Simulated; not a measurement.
Crystal: TcO2.

```xyz
6
Lattice="4.7951 0.0000 0.0000 0.0000 4.7951 0.0000 0.0000 0.0000 2.7401" Properties=species:S:1:pos:R:3 pbc="T T T"
Tc    0.0000    0.0000    1.3700
Tc    2.3975    2.3975    0.0000
O     1.0346    1.0346    0.0000
O     1.3629    3.4321    1.3700
O     3.7605    3.7605    0.0000
O     3.4321    1.3629    1.3700
```

The cell comes from a database or a generator and needn't be the stable form of this composition.

```yaml
Program: an electronic-structure code
Task: single point
Functional: PBE
Potentials_or_basis: built-in PAW earlier set
Cutoff: "500 eV (not typed: the program's choice for these potentials)"
k_mesh: 6 × 6 × 10
Occupations: fermi-dirac, width 0.05 eV
Spin: no spin polarisation
```

On this cell: pressure 6.4 GPa; largest force 0.010 eV/Å; band gap on the k mesh none (metal or under the smearing width).

The same run follows on a disturbed copy (atoms moved at random, drawn with an rms of 0.05 Å):

```
CELL_PARAMETERS angstrom
4.79507 0.00000 0.00000
0.00000 4.79507 0.00000
0.00000 0.00000 2.74008
ATOMIC_POSITIONS crystal
Tc 0.98962 0.99874 0.48900
Tc 0.50157 0.50832 0.99683
O 0.22901 0.21616 0.99062
O 0.28432 0.71533 0.49829
O 0.78226 0.78080 0.99917
O 0.71498 0.27105 0.49664
```

**Question.** What changes?

**Answer.** The energy (extrapolated to zero smearing) moves by +29.7 meV/atom; pressure 7.2 GPa; largest force 2.143 eV/Å; band gap on the k mesh none (metal or under the smearing width).

Forces on the atoms (eV/Å):
```
Tc   2.078  0.416  0.315
Tc  -0.472 -1.592 -0.027
O   -1.255 -0.638  0.083
O   -0.130  0.172 -0.107
O    0.393  0.273 -0.225
O   -0.614  1.369 -0.039
```

Stress tensor (GPa, compression positive):
```
8.73 0.07 0.62
0.07 8.84 0.42
0.62 0.42 4.09
```

Cost: of two timed runs behind this (PBE single point; inputs of 6 atoms), the shorter needed 2.5 s of wall time and the longer 12 s, on 2 threads of Intel Xeon Platinum 8581C (Emerald Rapids). Launch command: `dft run input.yaml --threads 2 --pin off --max-ram 5120MiB --backend cpu --events-out ev --progress --plain --runs-dir out`. The hosts were shared with other jobs. The program was a development build.
